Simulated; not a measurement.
Input of a run:

File input.yaml:

```yaml
crystal:
  lattice:
    - [3.536, 0.0, 0.0]
    - [-1.768, 3.0622658278, 0.0]
    - [0.0, 0.0, 6.004]
  atoms:
    - { symbol: Se, position: [0.6666666667, 0.3333333333, 0.7448] }
    - { symbol: Se, position: [0.3333333333, 0.6666666667, 0.2552] }
    - { symbol: Ti, position: [0.0, 0.0, 0.0], spin: 1.0 }
kpoints:
  mp_grid: { grid: [9, 9, 5] }
scf:
  occupations: { method: gaussian, width: 0.1 }
  lower_state_search: "off"
hamiltonian:
  xc: rpbe
  pseudopotentials:
    kind: all_electron
    lapw: { basis_error: 0.0005, muffin_tin_radii: { Se: 0.893, Ti: 0.893 } }
    dirac_shells: { Se: ["3p"], Ti: ["2p"] }
magnetization:
  spin_polarized: true
  initial_magnetization: 1.0
  spin_locking: { lock_magnetization: hard }
output:
  forces: true
  stress: true
  eigenvalues: true
  dos: { projected: false, de: 0.1, e_range: [-14, 6] }
```

Potentials or basis: all-electron LAPW, inner shells corrected to Dirac's equation.

Launch:

```bash
$ dft run input.yaml --threads 2 --pin off --max-ram 6144MiB --backend cpu --events-out ev --progress --plain --runs-dir out
```

**Question.** Estimate the pressure.

**Answer.** 4.5 GPa.

**Question.** Predict the largest force.

**Answer.** 0.373 eV/Å.

Forces on the atoms (eV/Å):
```
Se   0.000  0.000 -0.373
Se   0.000  0.000  0.373
Ti   0.000  0.000  0.000
```

Caveat: this functional lacks dispersion, which binds the layers, so the pressure and a relaxed spacing across them are unreliable; the total moment is fixed, so each spin has its own Fermi level.

Timing: the run behind this (3 atoms in its input) needed 2.8 min on 2 threads of Arm Neoverse V1, with a peak memory of 1.3 GiB. The host was shared, and the program was a development build.
